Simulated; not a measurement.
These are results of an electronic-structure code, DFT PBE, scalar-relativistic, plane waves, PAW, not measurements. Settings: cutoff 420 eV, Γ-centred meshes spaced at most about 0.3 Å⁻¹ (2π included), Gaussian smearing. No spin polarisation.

Each guess is relaxed in cell and atoms at zero pressure, on a coarse mesh first where it starts far from rest and then on a converged one. The steps can't lower the symmetry of the start, but it can rise. Energies are static (0 K, no zero-point motion).

Two unrelaxed guesses for SnSe:

A.

```
CELL_PARAMETERS angstrom
6.92046 0.00000 0.00000
0.00000 6.92046 0.00000
0.00000 0.00000 6.92046
ATOMIC_POSITIONS crystal
Sn 0.87500 0.87500 0.87500
Sn 0.62500 0.12500 0.37500
Sn 0.12500 0.37500 0.62500
Sn 0.37500 0.62500 0.12500
Se 0.37500 0.37500 0.37500
Se 0.12500 0.62500 0.87500
Se 0.62500 0.87500 0.12500
Se 0.87500 0.12500 0.62500
```

B.

```
CELL_PARAMETERS angstrom
-1.82112 1.82112 3.13731
1.82112 -1.82112 3.13731
1.82112 1.82112 -3.13731
ATOMIC_POSITIONS crystal
Sn 0.29191 0.29191 0.00000
Se 0.70809 0.70809 0.00000
```

Problem. Which guess leads to the lower structure, and by how much?

Solution. B ends lower, by 0.51 eV/atom. A: P4_132 at 41.4 Å³/atom → P4_132 at 60.2 Å³/atom; B: I4mm at 20.8 Å³/atom → Fm-3m (rock salt type) at 27.8 Å³/atom. Counting Se atoms around Sn (those within 1.25 times the shortest such distance or 1.15 times the sum of covalent radii), the end of A has Sn 3 and the end of B has Sn 6. End of A. Conventional cell: a = 7.838 Å. Around Sn lie 3 Se at 2.77 Å; Se is surrounded by 3 Sn at 2.77 Å. End of B. Conventional cell: a = 6.062 Å. Sn has 6 Se at 3.03 Å; Se has 6 Sn at 3.03 Å.

Ends held by symmetry can be saddle points. Neither end is the lowest form computed: that has the GeS type, space group Pnma (No. 62), is reached from a Materials Project cell and lies 5 meV/atom below the better end. Some types were kept out of the candidates beforehand, so the set may lack a known form.
